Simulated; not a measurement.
A plane-wave DFT run (scalar-relativistic PAW potentials unless the input names others): input and command.

```yaml
crystal:
  lattice:
    - [4.0919516368, 0.0, 0.0]
    - [-2.0459758184, 3.5437340685, 0.0]
    - [0.0, 0.0, 4.9927787]
  atoms:
    - { symbol: Al, position: [0.0, 0.0, 0.0] }
    - { symbol: Al, position: [0.33333333, 0.66666667, 0.34992535] }
    - { symbol: Al, position: [0.66666667, 0.33333333, 0.65007465] }
    - { symbol: Cu, position: [0.33333333, 0.66666667, 0.83951213] }
    - { symbol: Cu, position: [0.66666667, 0.33333333, 0.16048787] }
basis:
  ecutwfc: "30 meV"
kpoints:
  mp_grid: { grid: [12, 12, 8] }
hamiltonian:
  xc: lda
scf:
  occupations: { method: gaussian, width: 0.1 }
  max_iter: 60
output:
  forces: true
  eigenvalues: true
  stress: true
relax:
  adjacent_minimum: "off"
  f_tol: 0.005
  max_steps: 80
  cell: { stress_tol: 0.05 }
```

```bash
dft run input.yaml --threads 2 --pin off --max-ram 5120MiB --backend cpu --events-out ev --progress --plain --runs-dir out
```

Task: What will the program do with this input?

Result: The program refuses it, because of a cutoff in the wrong unit (basis.ecutwfc: 420 → "30 meV"). With the sound run's settings it is accepted.

Abridged log:
```
Error: inconsistent input (basis.ecutwfc, kpoints): the smallest per-k basis holds n_pw = 0 plane waves (k-point 1, counted from 0 among those solved) but the deck needs at least 25 band(s) per channel, and no run solves more bands than the smallest per-k basis has plane waves; raise basis.ecutwfc until the smallest per-k basis, which caps the automatic band count, holds at least 25 plane waves
```